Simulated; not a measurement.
# Deforming TlBiS2

```
Tl Bi S
1.0
     2.05205    1.18475    7.29067
    -2.05205    1.18475    7.29067
     0.00000   -2.36950    7.29067
Tl Bi S
1 1 2
Direct
  0.50000 0.50000 0.50000
  0.00000 0.00000 0.00000
  0.26240 0.26240 0.26240
  0.73760 0.73760 0.73760
```

Atoms are numbered in the order listed.

Conventional cell: a = 4.104 Å, b = 4.104 Å, c = 21.872 Å, α = 90.00°, β = 90.00°, γ = 120.00°. Around Tl (atom 1) lie 6 S at 3.16 Å. Bi (atom 2) is surrounded by 6 S at 2.83 Å. S (atom 3) is surrounded by 3 Bi at 2.83 Å and 3 Tl at 3.16 Å.

The cell is a measured one (Crystallography Open Database entry 2209681); the temperature and pressure of the measurement aren't taken into account, and nothing was relaxed.

No spin–orbit coupling, which matters for the heavy atoms here.

Level of theory: DFT, PBEsol, all-electron LAPW, scalar-relativistic.

Sampling and basis: a Γ-centred 8×8×8 k mesh, Fermi–Dirac smearing of 0.03 eV, basis error target 1 meV/atom, no spin polarisation.

The unchanged cell is at -0.59 GPa.

x, y and z are the Cartesian axes of the cell as listed; fractional coordinates follow a strain, and an engineering shear is twice the off-diagonal strain component.

Task: One change gave: energy change +6 meV/atom; stress change (xx, yy, zz, yz, xz, xy) -0.32, 0.57, 0.13, -0.91, -1.34, -1.10 GPa, compression positive; change of the force on S3 (0.166, 0.111, -0.012) eV/Å. Which change was it?
A. equal xy, yz and zx engineering shear strains of +1 %
B. equal xy, yz and zx engineering shear strains of -1 %
C. equal xy, yz and zx engineering shear strains of -2 %
D. equal xy, yz and zx engineering shear strains of +2 %

Result: D. For equal xy, yz and zx engineering shear strains of -2 %: energy change +6 meV/atom; stress change (xx, yy, zz, yz, xz, xy) 0.64, -0.37, 0.14, 1.00, 1.51, 1.21 GPa, compression positive; change of the force on S3 (-0.187, -0.123, -0.013) eV/Å. For equal xy, yz and zx engineering shear strains of -1 %: energy change +1 meV/atom; stress change (xx, yy, zz, yz, xz, xy) 0.28, -0.21, 0.03, 0.49, 0.73, 0.59 GPa, compression positive; change of the force on S3 (-0.091, -0.060, -0.003) eV/Å. For equal xy, yz and zx engineering shear strains of +1 %: energy change +1 meV/atom; stress change (xx, yy, zz, yz, xz, xy) -0.20, 0.26, 0.03, -0.47, -0.69, -0.56 GPa, compression positive; change of the force on S3 (0.085, 0.057, -0.003) eV/Å.

Cost: 5 timed runs behind this (inputs of 4 atoms) needed 2 to 5.9 min of wall time each (median 5.2 min), on one thread of Arm Neoverse V2 or Intel Xeon Platinum 8259CL (Skylake/Cascade Lake). Launch command: `dft run input.yaml --threads 1 --pin off --max-ram 4096MiB --backend cpu --events-out ev --progress --plain --runs-dir out`. The hosts were shared, and the program was a development build.
